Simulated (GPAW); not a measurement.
# SrGaGeH (P3m1) in GPAW: convergence with plane-wave cutoff (eV)

Aim: find how far plane-wave cutoff (eV) must go before the results for SrGaGeH settle, at PBE. This setting moves, with any that are tied to it; all else stays.

Program: GPAW 26.7.0. These are calculated values, not measurements. Logs are shortened: lines on timing, memory, paths and dates and some standing lists are left out, and cuts for length are marked. The log counts tension as positive stress, the text compression.

### 1 Starting point

The structure is trigonal, space group P3m1 (No. 156). Conventional cell: a = 4.250 Å, b = 4.250 Å, c = 5.021 Å, α = 90.00°, β = 90.00°, γ = 120.00°. Sr (site symmetry 3m) has 3 H at 2.50 Å as nearest neighbours. Ge (site symmetry 3m) is surrounded by 3 Ga at 2.53 Å. Ga (site symmetry 3m) is surrounded by 1 H at 1.76 Å. H (site symmetry 3m) has 1 Ga at 1.76 Å as nearest neighbours.

### 2 With plane-wave cutoff (eV) 200

The input, run.py:

```python
from ase.dft.bandgap import bandgap
from ase.io import read, write
from ase.units import GPa
from gpaw import GPAW, PW

atoms = read('POSCAR')

calc = GPAW(mode=PW(200),
            xc='PBE',
            kpts={'size': (6, 6, 4), 'gamma': True},
            occupations={'name': 'fermi-dirac', 'width': 0.05},
            nbands=20,
            convergence={'density': 1e-05, 'energy': 1e-05},
            maxiter=100,
            txt='gpaw.txt')
atoms.calc = calc
energy = atoms.get_potential_energy()
forces = atoms.get_forces()
stress = atoms.get_stress()
calc.write('gs.gpw')
write('result.traj', atoms)
print(f'Energy: {energy:.6f} eV')
print('Forces (eV/A):')
print(forces.round(4))
print('Stress (GPa):', (stress / GPa).round(3))
print('Fermi level:', round(calc.get_fermi_level(), 4), 'eV')
print(f'Gap: {bandgap(calc)[0]:.4f} eV, direct: {bandgap(calc, direct=True)[0]:.4f} eV')
```

The input, POSCAR:

```
SrGaGeH
1.0
    4.2502000000      0.0000000000      0.0000000000
   -2.1251000000      3.6807811712      0.0000000000
    0.0000000000      0.0000000000      5.0207000000
Sr Ge Ga H
1 1 1 1
Direct
    0.3333333333      0.6666666667      0.0000000000
    0.6666666667      0.3333333333      0.4352000000
    0.0000000000      0.0000000000      0.5567000000
    0.0000000000      0.0000000000      0.9067000000
```

Potentials or basis: GPAW PAW data sets (gpaw-data 1.2.1), pw.

Command:

```sh
> OMP_NUM_THREADS=1 python run.py
```

Wall time 7.2 s (1 thread of Arm Neoverse V1, shared host); peak memory 0.13 GiB.

What came out:

```yaml
Free_energy: -13.8397 eV
Pressure: -0.7 GPa
Largest_force: 0.253 eV/Å
Band_gap_on_the_k_mesh: 0.43 eV, direct
```

### 3 With plane-wave cutoff (eV) 250

Edit run.py of step 2 so:

```diff
@@ -7,3 +7,3 @@
 
-calc = GPAW(mode=PW(200),
+calc = GPAW(mode=PW(250),
             xc='PBE',
```

POSCAR is that of step 2.

Potentials or basis: GPAW PAW data sets (gpaw-data 1.2.1), pw.

Command:

```sh
> OMP_NUM_THREADS=1 python run.py
```

It took 7.8 s on 1 thread of Arm Neoverse V1, shared host; peak memory 0.14 GiB.

What came out:

```
Free energy            : -14.0922 eV
Pressure               : -0.4 GPa
Largest force          : 0.235 eV/Å
Band gap on the k mesh : 0.45 eV, direct
```

### 4 With plane-wave cutoff (eV) 300

Edit run.py of step 3 so:

```diff
@@ -7,3 +7,3 @@
 
-calc = GPAW(mode=PW(250),
+calc = GPAW(mode=PW(300),
             xc='PBE',
```

POSCAR is that of step 3.

Command:

```sh
> OMP_NUM_THREADS=1 python run.py
```

Run time: 12 s. Hardware: 1 thread of Arm Neoverse V1, shared host; peak memory 0.14 GiB.

Results:

- Free energy: -14.2125 eV
- Pressure: 0.2 GPa
- Largest force: 0.228 eV/Å
- Band gap on the k mesh: 0.45 eV, direct

### 5 With plane-wave cutoff (eV) 350

Edit run.py of step 4 so:

```diff
@@ -7,3 +7,3 @@
 
-calc = GPAW(mode=PW(300),
+calc = GPAW(mode=PW(350),
             xc='PBE',
```

POSCAR is that of step 4.

Command:

```sh
> OMP_NUM_THREADS=1 python run.py
```

Wall time 12 s (1 thread of Arm Neoverse V1, shared host); peak memory 0.15 GiB.

What came out:

| Quantity | Value |
| --- | --- |
| Free energy | -14.2622 eV |
| Pressure | 0.4 GPa |
| Largest force | 0.223 eV/Å |
| Band gap on the k mesh | 0.46 eV, direct |

### 6 With plane-wave cutoff (eV) 400

Edit run.py of step 5 so:

```diff
@@ -7,3 +7,3 @@
 
-calc = GPAW(mode=PW(350),
+calc = GPAW(mode=PW(400),
             xc='PBE',
```

POSCAR is that of step 5.

Potentials or basis: GPAW PAW data sets (gpaw-data 1.2.1), pw.

Command:

```sh
> OMP_NUM_THREADS=1 python run.py
```

Wall time 13 s (1 thread of Arm Neoverse V1, shared host); peak memory 0.16 GiB.

Results:

```yaml
Free_energy: -14.2913 eV
Pressure: 0.5 GPa
Largest_force: 0.218 eV/Å
Band_gap_on_the_k_mesh: 0.46 eV, direct
```

### 7 With plane-wave cutoff (eV) 500

Edit run.py of step 6 so:

```diff
@@ -7,3 +7,3 @@
 
-calc = GPAW(mode=PW(400),
+calc = GPAW(mode=PW(500),
             xc='PBE',
```

POSCAR is that of step 6.

Command:

```sh
> OMP_NUM_THREADS=1 python run.py
```

Wall time 21 s (1 thread of Arm Neoverse V1, shared host); peak memory 0.17 GiB.

It converged, with:

| Item | Value |
| --- | --- |
| Free energy | -14.3219 eV |
| Pressure | 0.6 GPa |
| Largest force | 0.213 eV/Å |
| Band gap on the k mesh | 0.46 eV, direct |

### 8 With plane-wave cutoff (eV) 600

Edit run.py of step 7 so:

```diff
@@ -7,3 +7,3 @@
 
-calc = GPAW(mode=PW(500),
+calc = GPAW(mode=PW(600),
             xc='PBE',
```

POSCAR is that of step 7.

Command:

```sh
> OMP_NUM_THREADS=1 python run.py
```

Wall time 23 s (1 thread of Arm Neoverse V1, shared host); peak memory 0.19 GiB.

It converged, with:

```
Free energy            : -14.3330 eV
Pressure               : 0.7 GPa
Largest force          : 0.210 eV/Å
Band gap on the k mesh : 0.47 eV, direct
```

### 9 With plane-wave cutoff (eV) 800

Edit run.py of step 8 so:

```diff
@@ -7,3 +7,3 @@
 
-calc = GPAW(mode=PW(600),
+calc = GPAW(mode=PW(800),
             xc='PBE',
```

POSCAR is that of step 8.

Potentials or basis: GPAW PAW data sets (gpaw-data 1.2.1), pw.

Command:

```sh
> OMP_NUM_THREADS=1 python run.py
```

Run time: 37 s. Hardware: 1 thread of Arm Neoverse V1, shared host; peak memory 0.23 GiB.

Results (log left out):

```yaml
Free_energy: -14.3382 eV
Pressure: 0.7 GPa
Largest_force: 0.210 eV/Å
Band_gap_on_the_k_mesh: 0.47 eV, direct
```

### 10 With plane-wave cutoff (eV) 1000

Edit run.py of step 9 so:

```diff
@@ -7,3 +7,3 @@
 
-calc = GPAW(mode=PW(800),
+calc = GPAW(mode=PW(1000),
             xc='PBE',
```

POSCAR is that of step 9.

Potentials or basis: GPAW PAW data sets (gpaw-data 1.2.1), pw.

Command:

```sh
> OMP_NUM_THREADS=1 python run.py
```

gpaw.txt:

```text
__  _  _
 | _ |_)|_||  |
 |__||  | ||/\| - 26.7.0

Input parameters:
  mode=PW(ecut=1000.0),
  convergence={'density': 1e-05, 'energy': 1e-05},
  kpts=MonkhorstPack(size=(6, 6, 4), gamma=True),
  maxiter=100,
  nbands=20,
  occupations=Occupations(name='fermi-dirac', width=0.05),
  xc=XC(name='PBE')

Diagonalizing LCAO Hamiltonian
Converting LCAO to pw mode

       H

       Ga    Ge

         Sr

Atoms  # Å, Bohr magnetons
|   | symbol |         x |        y |        z |    initial magnetic moments |
|---|--------|-----------|----------|----------|-----------------------------|
| 0 |     Sr | -0.000000 | 2.453854 | 0.000000 | ( 0.0000,  0.0000,  0.0000) |
| 1 |     Ge |  2.125100 | 1.226927 | 2.185009 | ( 0.0000,  0.0000,  0.0000) |
| 2 |     Ga |  0.000000 | 0.000000 | 2.795024 | ( 0.0000,  0.0000,  0.0000) |
| 3 |      H |  0.000000 | 0.000000 | 4.552269 | ( 0.0000,  0.0000,  0.0000) |

Unit cell  # Å
| periodic |         x |        y |        z |  lengths |     angles |
|----------|-----------|----------|----------|----------|------------|
|      yes |  4.250200 | 0.000000 | 0.000000 | 4.250200 |  90.000000 |
|      yes | -2.125100 | 3.680781 | 0.000000 | 4.250200 |  90.000000 |
|      yes |  0.000000 | 0.000000 | 5.020700 | 5.020700 | 120.000000 |

Number of symmetries: 6
Symmetry operations  # r_c * U_cc + t_c -> r_c
|   | kind |            matrix            |
|---|------|------------------------------|
| 0 |  σ   |  1, 1, 0,  0,-1, 0,  0, 0, 1 |
| 1 |  E   |  1, 0, 0,  0, 1, 0,  0, 0, 1 |
| 2 |  C3  |  0, 1, 0, -1,-1, 0,  0, 0, 1 |
| 3 |  σ   |  0,-1, 0, -1, 0, 0,  0, 0, 1 |
| 4 |  σ   | -1, 0, 0,  1, 1, 0,  0, 0, 1 |
| 5 |  C3  | -1,-1, 0,  1, 0, 0,  0, 0, 1 |

BZ-sampling:
  Number of BZ points: 144
  Number of IBZ points: 24

  Monkhorst-Pack size: [6, 6, 4]
  Monkhorst-Pack shift: [0.08333333333333333, 0.08333333333333333, 0.125]

K-points  # in reciprocal-cell coordinates
|     |                                coordinates |     weight |
|-----|--------------------------------------------|------------|
|   0 | (  0.00000000,   0.00000000,   0.00000000) | 0.00694444 |
|   1 | (  0.00000000,   0.00000000,   0.25000000) | 0.01388889 |
|   2 | (  0.00000000,   0.00000000,   0.50000000) | 0.00694444 |
|   3 | (  0.16666667,   0.00000000,  -0.25000000) | 0.04166667 |
|   4 | (  0.16666667,   0.00000000,   0.00000000) | 0.04166667 |
|   5 | (  0.16666667,   0.00000000,   0.25000000) | 0.04166667 |
|   6 | (  0.16666667,   0.00000000,   0.50000000) | 0.04166667 |
|   7 | (  0.33333333,  -0.16666667,   0.00000000) | 0.04166667 |
|   8 | (  0.33333333,  -0.16666667,   0.25000000) | 0.08333333 |
|   9 | (  0.33333333,  -0.16666667,   0.50000000) | 0.04166667 |
| ... |                                            |            |
|  23 | (  0.50000000,   0.50000000,   0.50000000) | 0.02083333 |

Plane wave coefficients: 5664
Cutoff: 1000.0 eV

Spin-components: 1 (collinear spins)
Bands:           20
Projectors:      18
Spin-degeneracy: 2
Datatype:        complex128

Parallelization:
  kpt:    1
  domain: 1
  band:   1

Density:
  Valence electrons: 18.0
  Components: 1
  Grid points: [32 32 40]
  Charge: 0.0  # |e|

Potential:
  Grid points: [32 32 40]

species:
  Sr:
    name:    Strontium
    Z:       38.0
    valence: 10
    core:    28
    charge:  0.0  # [|e|]
    compensation charges:
      type: gauss
      rc: 0.40  # [Å]
      lmax: 2
    cutoffs:
      filter: 2.39  # [Å]
      core: 1.85  # [Å]
    projectors
    | kind |    occ | energy [eV] | rcut [Å] |
    |------|--------|-------------|----------|
    |   4s |  2.000 |     -40.883 |    1.291 |
    |   5s |  2.000 |      -3.525 |    1.291 |
    |   4p |  6.000 |     -22.826 |    1.291 |
    |    p |        |       4.386 |    1.291 |
    |    d |        |       0.000 |    1.254 |

    Using partial waves for Sr as LCAO basis

  Ge:
    name:    Germanium
    Z:       32.0
    valence: 4
    core:    28
    charge:  0.0  # [|e|]
    compensation charges:
      type: gauss
      rc: 0.32  # [Å]
      lmax: 2
    cutoffs:
      filter: 1.77  # [Å]
      core: 3.42  # [Å]
    projectors
    | kind |    occ | energy [eV] | rcut [Å] |
    |------|--------|-------------|----------|
    |   4s |  2.000 |     -11.726 |    1.005 |
    |   4p |  2.000 |      -3.896 |    1.005 |
    |    s |        |      15.485 |    1.005 |
    |    p |        |      23.315 |    1.005 |
    |    d |        |       0.000 |    1.005 |

    Using partial waves for Ge as LCAO basis

  Ga:
    name:    Gallium
    Z:       31.0
    valence: 3
    core:    28
    charge:  0.0  # [|e|]
    compensation charges:
      type: gauss
      rc: 0.37  # [Å]
      lmax: 2
    cutoffs:
      filter: 2.06  # [Å]
      core: 4.17  # [Å]
    projectors
    | kind |    occ | energy [eV] | rcut [Å] |
    |------|--------|-------------|----------|
    |   4s |  2.000 |      -8.945 |    1.164 |
    |   4p |  1.000 |      -2.580 |    1.164 |
    |    s |        |      18.266 |    1.164 |
    |    p |        |      24.631 |    1.164 |
    |    d |        |       0.000 |    1.164 |

    Using partial waves for Ga as LCAO basis

  H:
    name:    Hydrogen
    Z:       1.0
    valence: 1
    core:    0
    charge:  0.0  # [|e|]
    compensation charges:
      type: gauss
      rc: 0.15  # [Å]
      lmax: 2
    cutoffs:
      filter: 0.85  # [Å]
      core: 0.53  # [Å]
    projectors
    | kind |    occ | energy [eV] | rcut [Å] |
    |------|--------|-------------|----------|
    |   1s |  1.000 |      -6.494 |    0.476 |
    |    s |        |      20.717 |    0.476 |
    |    p |        |       0.000 |    0.476 |

    Using partial waves for H as LCAO basis

Reference energy: -196491.569552  # eV

eigensolver:
  PPCG
  Converge bands: occupied
  niter=2

density mixing:
  MSR1-Mixer
  Pratt-step length: 0.05
  Maximum mixing coefficient: 0.75
  Old densities: 10
  SVD Regularization: 0.005
  Good broyden scale: 1.0
  Trust region scale: 1.0
  Backstep threshold: 4.0
  History deletion threshold: 6.0
  Fourier metric: weight=20.0, sigma=0.015

occupation numbers:
  Fermi-Dirac:
    width: 0.0500  # eV

poisson solver:
  ecut: 8000.0  # eV

xc functional:
  name: PBE with 2 nearest neighbor stencil

convergence criteria:
[... 6 lines left out ...]
|iter     | |      energy | eigst |  dens |
|---------|-|-------------|-------|-------|
|iter:   1| |  -14.692731 | -0.09 |       |
|iter:   2| |  -14.651329 | -2.11 | -1.02 |
|iter:   3| |  -14.349804 | -2.08 | -1.05 |
|iter:   4| |  -14.338517 | -3.11 | -1.57 |
|iter:   5| |  -14.338801 | -4.55 | -2.08 |
|iter:   6| |  -14.338929 | -5.29 | -2.48 |
|iter:   7| |  -14.338934c| -6.85 | -3.45 |
|iter:   8| |  -14.338935c| -7.61c| -3.84 |
|iter:   9| |  -14.338935c| -7.90c| -4.59 |
|iter:  10| |  -14.338935c| -8.63c| -5.17c|

Converged in 10 steps
Energy contributions relative to reference atoms: (reference = -196491.569552)

Energy contributions:
  Kinetic:          27.288134
  Coulomb:         -21.939286
  Zero:             -0.209571
  External:          0.000000
  Xc:              -19.478142
  Entropy:          -0.000140
  Spinorbit:         0.000000
  ----------------------------
  Free energy:     -14.339005
  Extrapolated:    -14.338935

dipole moment: (-7.863755, -10.413807, -19.013838)  # |e|*Ang

Fermi level: 6.005
Eigenvalues  # (at kpt = [0.000, 0.000, 0.000])
| band index |      eig [eV] | occ [0-2] |
|------------|---------------|-----------|
|          0 |       -29.603 |     2.000 |
|          1 |       -11.737 |     2.000 |
|          2 |       -11.560 |     2.000 |
|          3 |       -11.560 |     2.000 |
|          4 |        -4.563 |     2.000 |
|          5 |         0.897 |     2.000 |
[... 9 lines left out ...]
|         15 |        10.236 |     0.000 |
|         16 |        10.236 |     0.000 |
|        ... |               |           |
|         19 |        14.565 |     0.000 |

Gap: 0.465 eV
Transition (v -> c):
  (s=0, k=2, n=8, [0.00, 0.00, 0.50]) -> (s=0, k=2, n=9, [0.00, 0.00, 0.50])
No difference between direct/indirect transitions

Forces  # eV/Ang
|        x |        y |        z |
|----------|----------|----------|
| -0.00000 |  0.00000 | -0.01013 |  # Sr   0
|  0.00000 | -0.00000 | -0.02494 |  # Ge   1
| -0.00000 |  0.00000 | -0.17461 |  # Ga   2
|  0.00000 | -0.00000 |  0.20972 |  # H    3

Stress tensor  # eV/Ang^3
|         x |         y |         z |
|-----------|-----------|-----------|
| -0.004318 |  0.000000 |  0.000000 |
| -0.000000 | -0.004318 |  0.000000 |
|  0.000000 |  0.000000 | -0.004944 |

# Writing to gs.gpw (mode='')
```

Wall time 43 s (1 thread of Arm Neoverse V1, shared host); peak memory 0.27 GiB.

Results:

```yaml
Free_energy: -14.3390 eV
Pressure: 0.7 GPa
Largest_force: 0.210 eV/Å
Band_gap_on_the_k_mesh: 0.47 eV, direct
```

### 11 Summary

```
plane-wave cutoff (eV)  energy less the tightest run, at zero smearing (meV/atom)  pressure (GPa)  largest force (eV/Å)  gap on the mesh (eV)  SCF cycles  CPU time (s)  peak memory (GiB)
                   200                                                     124.82           -0.74                 0.253                 0.429          10           7.2               0.13
                   250                                                      61.70           -0.39                 0.235                 0.447          10           7.8               0.14
                   300                                                      31.64            0.22                 0.228                 0.454          10            12               0.14
                   350                                                      19.19            0.42                 0.223                 0.460          10            12               0.15
                   400                                                      11.93            0.49                 0.218                 0.462          10            13               0.16
                   500                                                       4.27            0.61                 0.213                 0.465          10            21               0.17
                   600                                                       1.49            0.68                 0.210                 0.465          10            23               0.19
                   800                                                       0.20            0.72                 0.210                 0.465          10            37               0.23
                  1000                                                       0.00            0.73                 0.210                 0.465          10            43               0.27
```

Against the tightest run, the energy stays within 1 meV/atom from 800 on; the pressure stays within 0.1 GPa from 600 on; the largest force stays within 0.005 eV/Å from 500 on; the gap on the mesh stays within 0.01 eV from 350 on. The tightest run that finished is the yardstick and may itself not be fully converged.
